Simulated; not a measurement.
Crystal: EuS.

```
Eu S
1.0
     0.00000    2.97850    2.97850
     2.97850    0.00000    2.97850
     2.97850    2.97850    0.00000
Eu S
1 1
Direct
  0.00000 0.00000 0.00000
  0.50000 0.50000 0.50000
```

```yaml
Program: an electronic-structure code
Task: relaxation of cell and atoms
Functional: RPBE
Dispersion: D4
Potentials_or_basis: built-in PAW
Cutoff: "420 eV (not typed: the program's choice for these potentials)"
k_mesh: 8 × 8 × 8
Occupations: fermi-dirac, width 0.05 eV
Spin: collinear spin, ferromagnetic start
Starting_moments: "[7.0, 0.0] μB"
```

At the start: volume 26.42 Å³/atom.

Problem. How do energy, volume and symmetry change on relaxing?

Solution. It ends after 5 steps and the volume is 24.44 Å³/atom (-7.5 %); space group Fm-3m (No. 225, to 0.05 Å); moment 6.97 μB per cell.

The path:
| step | energy change (eV) | largest force (eV/Å) | volume (Å³) |
| --- | --- | --- | --- |
| 1 | 0.0000 | 0.0000 | 52.85 |
| 2 | -0.0441 | 0.0000 | 48.16 |
| 3 | -0.0455 | 0.0000 | 48.99 |
| 4 | -0.0456 | 0.0000 | 48.89 |
| 5 | -0.0442 | 0.0000 | 48.89 |

Final structure:
```
Eu S
1.0
     0.00000    2.90219    2.90219
     2.90219    0.00000    2.90219
     2.90219    2.90219    0.00000
Eu S
1 1
Direct
  0.00000 0.00000 0.00000
  0.50000 0.50000 0.50000
```

Caveat: the plane-wave basis is chosen anew once the cell has moved, so the energies of steps on either side of that aren't comparable; a cell with one magnetic atom can't hold antiferromagnetic order, which such compounds often take; without U or exact exchange the f levels are misplaced, which can close gaps and shift moments and volumes; the PAW data sets come from PBE, with cores solved anew for the run's functional, which leaves a small shift of forces and pressure.

The RPBE+D4 cell relaxation behind this (2 atoms in its input) took 13 s (wall time) on 2 threads of Arm Neoverse V1, with a peak memory of 0.36 GiB. Launch command: `dft run input.yaml --threads 2 --pin off --max-ram 5632MiB --backend cpu --events-out ev --progress --plain --runs-dir out`. The host was shared with other jobs. The program was a development build.
